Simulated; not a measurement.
Two structures of ScCuO2 were relaxed with r2SCAN in a plane-wave code, without spin polarisation or spin-orbit coupling; one or both may be hypothetical.

- P6_3/mmc: space group P6_3/mmc (No. 194), hexagonal; conventional cell a = 3.216 Å, c = 11.351 Å, 12.71 Å³ an atom. Sc is surrounded by 6 O at 2.12 Å; Cu is surrounded by 2 O at 1.82 Å; O is surrounded by 1 Cu at 1.82 Å and 3 Sc at 2.12 Å.
- ordering on rocksalt (R-3m): space group R-3m (No. 166), trigonal; conventional cell a = 3.177 Å, c = 14.775 Å, 10.76 Å³ an atom. Cu has 6 O at 2.30 Å; Sc has 6 O at 2.13 Å; O has 3 Sc at 2.13 Å and 3 Cu at 2.30 Å.

The second lies 282 meV an atom above the first.

Q: Which of the two does pressure favour?

A: The denser one, ordering on rocksalt (R-3m): its volume is smaller by 12.71 − 10.76 = 1.95 Å³ an atom (15.3 %), so its enthalpy H = E + PV rises more slowly.

Q: Estimate the pressure at which their enthalpies meet, taking both as rigid.

A: P ≈ ΔE/ΔV = 282 meV/1.95 Å³ = 144.6 meV/Å³, and 1 meV/Å³ is 0.16022 GPa: P ≈ 23.2 GPa. It is an estimate: the open phase usually compresses more, which shrinks ΔV and raises the pressure, and barriers, vibrations and other phases are left out.

Q: What does the energy difference amount to in temperature?

A: ΔE/k_B = 282/0.08617 = 3273 K, or 10.9 times k_B T at 300 K (a scale, not a transition temperature); as a molar quantity, 27.2 kJ per mole of atoms.

Run times: 9 timed runs behind this (inputs of 4 to 8 atoms) needed 3.7 to 69 s of wall time each (median 17 s), on 2 threads of AMD EPYC 7R13 (Zen 3) or Arm Neoverse V2. Among them: r2SCAN single point (2 runs), 7.8 to 10 s each; r2SCAN relaxation (2 runs), 20 to 47 s each. The times give a sense of scale, and aren't a controlled comparison. The hosts were shared with other jobs. The program was a development build.
